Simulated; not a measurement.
A run of the program:

The input input.yaml:

```yaml
crystal:
  lattice:
    - [3.744669, -1.831055, 0.0]
    - [3.744669, 1.831055, 0.0]
    - [-0.726847, 0.0, 6.465946]
  atoms:
    - { symbol: Br, position: [0.354226, 0.354226, 0.766772] }
    - { symbol: Br, position: [0.645774, 0.645774, 0.233228] }
    - { symbol: Cr, position: [0.0, 0.0, 0.0], spin: 3.0 }
kpoints:
  mp_grid: { grid: [8, 8, 4] }
scf:
  occupations: { method: fermi_dirac, width: 0.05 }
hamiltonian:
  xc: pbesol
  pseudopotentials: { kind: all_electron, lapw: { basis_error: 0.002 } }
magnetization:
  spin_polarized: true
output:
  forces: true
  stress: true
relax:
  f_tol: 0.005
  max_steps: 60
  cell: { p_target: 30 }
```

Potentials or basis: all-electron LAPW, scalar-relativistic.

Run with:

```bash
$ dft run input.yaml --threads 4 --pin off --max-ram 12288MiB --backend cpu --events-out ev --progress --plain --runs-dir out
```

Hardware: 4 threads of AMD EPYC 9R45 96-Core Processor (Zen 5), with other jobs on the host.

How long does it take, and how much memory?

Run time: 2.2 min on 4 threads of AMD EPYC 9R45 96-Core Processor (Zen 5) (shared host), peak memory 1 GiB. Counts: scf iterations 108, plane waves 965, k points 78, bands 41, ion steps 13.
